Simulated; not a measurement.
**TaRu: hydrostatic pressure series**

These are results of an electronic-structure code, DFT PBE, scalar-relativistic, plane waves, PAW, not measurements. Settings: 420 eV cutoff, 14×14×12 k-mesh, Gaussian smearing of 0.10 eV, no spin polarisation.

Reference structure (relaxed):

```
Ta Ru
1.0
     3.05634    0.00000    0.00000
     0.00000    3.05634    0.00000
     0.00000    0.00000    3.42260
Ta Ru
1 1
Cartesian
  1.5282 1.5282 1.7113
  0.0000 0.0000 0.0000
```

Cell and atoms are relaxed at each pressure within the symmetry of the start, at zero temperature, so transitions that lower the symmetry aren't seen. The k-mesh given is that at zero pressure and may differ at others. a, b and c are the lengths of the cell vectors above. ΔH is E + PV over the energy at zero pressure.

Spin–orbit coupling is left out, which can shift energies with elements as heavy as these.

```csv
P (GPa),V (Å³/atom),V/V0,a (Å),b (Å),c (Å),ΔH (eV/atom)
-2,16.11,1.008,3.064,3.064,3.433,-0.200
0,15.99,1.000,3.056,3.056,3.423,0.000
2,15.86,0.992,3.049,3.049,3.412,0.199
5,15.68,0.981,3.037,3.037,3.401,0.494
10,15.41,0.964,3.020,3.020,3.380,0.979
20,?,?,?,?,?,?
40,?,?,?,?,?,?
```

Question: What stands in the row for 20 GPa?

Answer: V 14.93 Å³/atom; V/V0 0.934; a 2.988 Å; b 2.988 Å; c 3.344 Å; ΔH 1.925 eV/atom.

Question: What stands in the row for 40 GPa?

Answer: V 14.15 Å³/atom; V/V0 0.885; a 2.936 Å; b 2.936 Å; c 3.285 Å; ΔH 3.739 eV/atom.

Time and hardware: 7 of the runs behind this (inputs of 2 atoms) took 35 to 65 s of wall time each (median 37 s), on one thread of Arm Neoverse V1 (where recorded). Of these: PBE cell relaxation, 65 s. Launch command of the longest: `dft run input.yaml --threads 1 --pin off --max-ram 2560MiB --backend cpu --events-out ev --progress --plain --runs-dir out`. Some hosts were shared, so the times are rough. The program was a development build.
